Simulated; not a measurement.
Gd2CuO4 with kpoints.mp_grid.grid, scf.max_iter changed

Computed with a plane-wave PAW code (scalar-relativistic, PAW set soft_2): PBE+U (Gd 6 eV, Cu 4 eV), collinear spin, 420 eV cutoff, k-mesh 12×12×12. These are the settings of the reference run.

Cell:

```
CELL_PARAMETERS angstrom
-1.96338 1.96338 5.99241
1.96338 -1.96338 5.99241
1.96338 1.96338 -5.99241
ATOMIC_POSITIONS crystal
Gd 0.34889 0.34889 0.00000
Gd 0.65111 0.65111 0.00000
Cu 0.00000 0.00000 0.00000
O 0.75000 0.25000 0.50000
O 0.25000 0.75000 0.50000
O 0.50000 0.00000 0.50000
O 0.00000 0.50000 0.50000
```

The reference run of this cell is solved again as a single point with these keys changed:

| key | reference run | changed run |
| --- | --- | --- |
| kpoints.mp_grid.grid | [12, 12, 12] | [1, 1, 1] |
| scf.max_iter | not typed | 100 |

How far do the results move?



```
                                    quantity  reference run  changed run
energy, changed less reference (meV an atom)              0         98.7
                              pressure (GPa)            0.0         -5.8
                        largest force (eV/Å)           0.00         0.27
                        gap on the mesh (eV)           0.00         0.00
                     moment of the cell (μB)          13.96        13.00
```

The energy moves by 99 meV an atom (0.69 eV for the cell). It took 75 iterations. The change was made on purpose as a fault (one k-point for a small cell); the changed values aren't properties of Gd2CuO4.

Caveats: the reference run: bands were filled unevenly over the k points at some point of the run; the reference run: open f or d shells may hold a state above the lowest; a single point, atoms not relaxed again.

Run times: of two timed runs behind this (inputs of 7 atoms), the shorter needed 3 s of wall time and the longer 3 min, on 8 threads of Arm Neoverse V2. For example: PBE+U cell relaxation, 3 min. Launch command: `dft run input.yaml --threads 8 --pin off --max-ram 14336MiB --backend cpu --events-out ev --progress --plain --runs-dir out`. The hosts were shared with other jobs. The program was a development build.
